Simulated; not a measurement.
## EuZn2Sb2

The computed numbers are results of PBE+U (U_eff = 6 eV on Eu 4f), scalar-relativistic (collinear spin) in a plane-wave PAW code at 420 eV, Γ-centred 4×4×2 mesh, 0.05 eV Gaussian smearing; PAW files: the program's generated set soft_2.

```
Eu Sb Zn
1.0
     4.55914    0.00000    0.00000
    -2.27957    3.94833    0.00000
     0.00000    0.00000    7.59151
Eu Sb Zn
1 2 2
Direct
  0.00000 0.00000 0.00000
  0.66667 0.33333 0.73312
  0.33333 0.66667 0.26688
  0.66667 0.33333 0.36321
  0.33333 0.66667 0.63679
```

The chain of runs began from a structure of the Materials Project database, expanded in volume; all values here are this work's own. Such entries can be computed or ordered models and not known phases.

Starting moments: Eu 7.6 μB on each such atom, all parallel.

The open shells were started in several ways at this geometry:
- carried from the relaxation
- from atoms, symmetry kept, no search for lower states
- from atoms, default search
- from atoms, wider search

Task: Do they end in different states?

Result: No. All 4 end within 0.5 meV/atom, with a gap of zero (metallic), spin moments Eu 6.94 μB and occupations Eu1 up: 1.00 1.00 1.00 1.00 1.00 1.00 1.00; Eu1 down: 0.00 0.00 0.00 0.00 0.00 0.00 0.00.

Scalar-relativistic only: spin–orbit splittings of the heavy atoms' levels are missing. Site moments are of spin, integrated over atomic spheres. The k-mesh is coarse, so small energy differences aren't converged.

Cost: 5 of the runs behind this (inputs of 5 atoms) took 3.6 to 57 s of wall time each (median 17 s), on 4 threads of Arm Neoverse V1. Launch command: `dft run input.yaml --threads 4 --pin off --max-ram 7168MiB --backend cpu --events-out ev --progress --plain --runs-dir out`. The hosts were shared, and the program was a development build.
